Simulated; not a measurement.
## What moves the field gradients of CaMg₂S₃O₁₂?

Cell of run 1: a computed structure from the Materials Project (it need not be an observed phase), atoms as given.

```xyz
36
Lattice="8.4696 0.0000 0.0000 -4.2348 7.3349 0.0000 0.0000 0.0000 7.4472" Properties=species:S:1:pos:R:3 pbc="T T T"
Ca    0.0000    0.0000    3.7236
Ca    0.0000    0.0000    0.0000
Mg    0.0000    4.8899    3.3724
Mg    4.2348    2.4450    4.0748
Mg    4.2348    2.4450    7.0960
Mg    0.0000    4.8899    0.3512
S     2.9794    4.6691    1.8618
S     1.2985    7.0892    5.5854
S     6.7887    2.4200    1.8618
S    -2.5539    4.9148    5.5854
S     1.2553    2.6658    5.5854
S     2.9363    0.2457    1.8618
O     1.4933    4.4584    1.8618
O     4.7689    5.8720    5.5854
O    -1.7622    5.1404    4.3626
O    -2.7009    7.0660    1.8618
O    -1.1204    3.8125    1.8618
O    -0.3729    6.3989    1.8618
O     0.6642    3.2385    4.3626
O     3.5706    4.0963    0.6390
O     3.1367    1.0441    0.6390
O     2.7415    2.8765    5.5854
O     0.9998    1.1939    5.5854
O     3.2349    6.1409    1.8618
O     6.9357    0.2689    5.5854
O     3.1367    1.0441    3.0846
O     3.5706    4.0963    3.0846
O     4.6077    0.9360    5.5854
O     1.0980    6.2908    4.3626
O    -1.7622    5.1404    6.8082
O     5.3552    3.5224    5.5854
O     0.6642    3.2385    6.8082
O     1.0980    6.2908    6.8082
O    -0.5341    1.4629    1.8618
O     5.9970    2.1945    0.6390
O     5.9970    2.1945    3.0846
```

Atom numbers follow the list; atoms alike are taken as one site, whose name carries the number of the first.

All runs are DFT with the program (plane waves and PAW, scalar-relativistic unless spin–orbit coupling is named, Γ-centred meshes, Fermi–Dirac smearing where given) in this cell.

Run 1: PBE, atoms as given; 420 eV, 3×3×3 k-points, smearing 0.02 eV.
Run 2: r2SCAN, atoms as given; 500 eV, 3×3×3 k-points, smearing 0.02 eV.
Run 3: PBE, gradients read without the response of the cores, atoms as given; 420 eV, 3×3×3 k-points, smearing 0.02 eV.

| run | Ca V_zz (η) | S V_zz (η) | O13 V_zz (η) | O14 V_zz (η) | O15 V_zz (η) |
| --- | --- | --- | --- | --- | --- |
| 1 | -4.83 (0.00) | -0.83 (0.58) | 14.25 (0.19) | 13.40 (0.20) | 13.83 (0.10) |
| 2 | -4.99 (0.00) | -0.81 (0.73) | 14.69 (0.18) | 13.86 (0.19) | 14.21 (0.10) |
| 3 | ? | ? | ? | ? | ? |

V_zz in 10²¹ V/m²; 5 of the 6 sets of like atoms are followed.

Question: Estimate the row of run 3.

Answer: Ca: -4.81 (0.00); S: -0.79 (0.69); O13: 14.67 (0.19); O14: 13.80 (0.20); O15: 14.26 (0.10). It lies nearest to run 2, from whose tensors on these sites it differs by 0.18 at most (largest principal value of the difference, on Ca). Taken one at a time, the functional (r2SCAN with its higher cutoff) moves the tensors on these sites by up to 0.47 (largest principal value of the change, on O14), the response of the cores by 0.42 (O15).

In runs 1, 2, 3 the atoms aren't at the calculated equilibrium (largest force 0.27, 0.46, 0.27 eV/Å).

Time and hardware: 3 timed runs behind this (inputs of 36 atoms) took 52 s to 1.8 min of wall time each, on one thread of Intel Xeon Platinum 8259CL (Skylake/Cascade Lake). Launch command: `dft run input.yaml --threads 1 --pin off --max-ram 2560MiB --backend cpu --events-out ev --progress --plain --runs-dir out`. The hosts were shared with other jobs. The program was a development build.
